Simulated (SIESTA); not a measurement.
# LuCuS2 under changes of volume

One of the cells (19.649 Å³/atom); the others are scaled copies at fixed shape and fractional positions:

```
Lu Cu S
1.0
     3.85532    0.00000    0.00000
    -1.92766    3.33880    0.00000
     0.00000    0.00000    6.10598
Lu Cu S
1 1 2
Direct
  0.33333 0.66667 0.00287
  0.66667 0.33333 0.39768
  0.00000 0.00000 0.26903
  0.66667 0.33333 0.77343
```

The cell comes from a database or a generator and needn't be the stable form of this composition.

| Property | Result |
| --- | --- |
| Program | SIESTA 5.4.2 |
| Functional | PBE |
| Potentials or basis | PseudoDojo 0.4 standard (PBE files) |
| Basis | DZP (energy shift 0.003 Ry; two zetas on semicore shells) |
| Grid cutoff | 800 Ry |
| Energy shift | 0.003 Ry |
| k mesh | 8 × 8 × 5 |
| Occupations | fermi-dirac, width 0.05 eV |
| Spin | no spin polarisation |

```csv
volume (Å³/atom),energy over the lowest point (meV/atom),pressure (GPa),gap on the mesh (eV),largest force (eV/Å)
18.108,42.02,8.9,1.26,0.271
18.493,23.73,6.4,1.30,0.206
18.879,11.00,4.2,1.34,0.139
19.649,0.00,0.5,1.41,0.137
20.035,?,?,?,?
20.420,5.24,-2.5,1.47,0.308
```

Problem. What does the run at 20.035 Å³/atom give?

Solution. Energy over the lowest point 0.81 meV/atom; pressure -1.1 GPa; gap on the mesh 1.44 eV; largest force 0.226 eV/Å.

Worked out: A Birch-Murnaghan fit of order 3 (a polynomial in V^(-2/3)) to the other rows has its minimum at 19.76 Å³/atom with B0 = V·E''(V) = 84 GPa and B' = 4.4 at fixed shape and positions, which overstates the stiffness. It gives 0.80 meV/atom at 20.035 Å³/atom, against the run's 0.81, and -dE/dV = -1.1 GPa, against -1.1. A straight line through the other rows of the gap, of slope 1.75 eV per unit of ln V, gives 1.44 eV, against the run's 1.44.

Energies are extrapolated to zero smearing.

Caveats: short orbitals over semicore shells can move pressures by several GPa; spin-orbit coupling is left out, which moves the levels of the heavy elements; an odd mesh through Γ misses points on the zone boundary, where band edges often lie; the basis of atomic orbitals isn't converged, which shifts pressures, moduli and gaps.

Run times: 6 timed runs behind this (PBE single point; inputs of 4 atoms) took 2.5 to 2.9 min of wall time each (median 2.7 min), on one thread of Arm Neoverse V1. Launch command of the longest: `siesta LuCuS2.fdf > LuCuS2.out 2>&1`. The hosts were shared, so the times are rough.
